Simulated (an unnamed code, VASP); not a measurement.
Two plane-wave programs on MgZnO2

```
Zn Mg O
1.0
     1.51160    0.87272    4.91327
    -1.51160    0.87272    4.91327
     0.00000   -1.74545    4.91327
Zn Mg O
1 1 2
Cartesian
  0.0000 0.0000 7.3699
  0.0000 0.0000 0.0000
  0.0000 0.0000 11.0119
  0.0000 0.0000 3.7279
```

Change from the starting cell: volume scaled by 0.98.

Alike in both runs: task single point; functional PBE; k mesh 10 × 10 × 10; occupations fermi-dirac, width 0.05 eV; no spin polarisation.

|  | VASP | unnamed code |
| --- | --- | --- |
| version | VASP 6.6.1 | unnamed code |
| potentials or method | VASP PAW PBE potentials, release 64 (Zn, Mg, O) | unnamed-code PAW |
| plane-wave cutoff (eV) | 520 | 420 |
| valence electrons in the cell | 26 | 34 |

VASP gave:

```
gap on the k mesh at the Fermi level (eV)       : 2.50
least direct gap on the mesh (eV)               : 2.83
pressure (GPa)                                  : 2.8
largest component of the traceless stress (GPa) : 0.19
rms of the force components (eV/Å)              : 0.002
```

Problem. Which values does the unnamed code return?

Solution. gap on the k mesh at the Fermi level (eV): 2.53; least direct gap on the mesh (eV): 2.86; pressure (GPa): 2.7; largest component of the traceless stress (GPa): 0.20; rms of the force components (eV/Å): 0.027.

Atom by atom the forces differ by 0.029 eV/Å (rms over components). The functional is the same, so the differences come from potentials, cutoffs and numerics. The two sets of potentials don't hold the same shells in valence.

Caveats: the pressure holds a Pulay correction of +0.7 GPa for the finite cutoff (unnamed code). A k mesh can miss the band edges.

Run times:

|  | VASP | unnamed code |
| --- | --- | --- |
| wall time | not given | 2.9 s |
| run on | 1 core | 2 threads |
| processor | AMD EPYC 7R43 (Zen 3) | Arm Neoverse V2 |
| launch command | `mpirun -np 1 vasp_std > vasp.out` | `dft run input.yaml --threads 2 --pin off --max-ram 5120MiB --backend cpu --events-out ev --progress --plain --runs-dir out` |

Each run was timed once on a host shared with other jobs, which can slow it. A run may also have computed things that aren't shown. The unnamed code was a development build.
